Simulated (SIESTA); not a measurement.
Runs of SIESTA 5.4.2 on CsI. Symmetry: Pm-3m, No. 221, cubic system. Conventional cell: a = 4.567 Å, b = 4.567 Å, c = 4.567 Å, α = 90.00°, β = 90.00°, γ = 90.00°. Around Cs (site symmetry m-3m) lie 8 I at 3.95 Å. I (site symmetry m-3m) has 8 Cs at 3.95 Å as nearest neighbours. 

```tsv
task	level	potentials or basis	spin	cell	k mesh	optimiser	force tolerance	energy shift	gap on the mesh (eV)	pressure (GPa)
relaxation of cell and atoms	PBEsol	PseudoDojo 0.4 standard (PBEsol files), DZP (energy shift 0.002 Ry; d shell added on Cs)	off	relaxed	6 × 6 × 6	CG	0.01 eV/Å	0.002 Ry	3.99	0.0
band structure	PBE	PseudoDojo 0.4 standard (PBE files), TZP (energy shift 0.01 Ry; d shell added on Cs)	off	as given	6 × 6 × 6	-	-	0.01 Ry	3.91	(a)
band structure	PBE	PseudoDojo 0.4 standard (PBE files, fully relativistic), DZP (energy shift 0.002 Ry; d shell added on Cs)	non-collinear, zero start, SOC	as given	4 × 4 × 4	-	-	0.002 Ry	3.75	(b)
band structure	AM05	PseudoDojo 0.4 standard (PBEsol files), DZP (energy shift 0.002 Ry; d shell added on Cs)	off	as given	6 × 6 × 6	-	-	0.002 Ry	3.99	0.2
```

Alike in all rows: smearing fermi-dirac 0.05 eV; grid cutoff 500 Ry.

Q: Fill in the values left out.

A: (a) -0.1; (b) 0.6.

Caveats: semicore shells carry a single zeta, which can move pressures by several GPa and volumes by a few percent; the basis of atomic orbitals isn't converged, which shifts pressures, moduli and gaps; spin-orbit coupling is left out, which moves the levels of the heavy elements (some runs); the potentials were made for another functional, which shifts forces and pressure (some runs).

A k mesh can miss the band edges, and rows without SOC leave out spin-orbit coupling on Cs, I.

Wall times with 2 atoms in the input: PBE band structure, 36 s; AM05 band structure, 41 s; PBE band structure with spin-orbit coupling, 1.7 min; PBEsol cell relaxation, 2.1 min. They ran on one thread of Arm Neoverse N1. Launch command of the longest: `siesta < CsI.fdf > CsI.out 2>&1`. This isn't a like-for-like benchmark. The hosts were shared, so the times are rough.
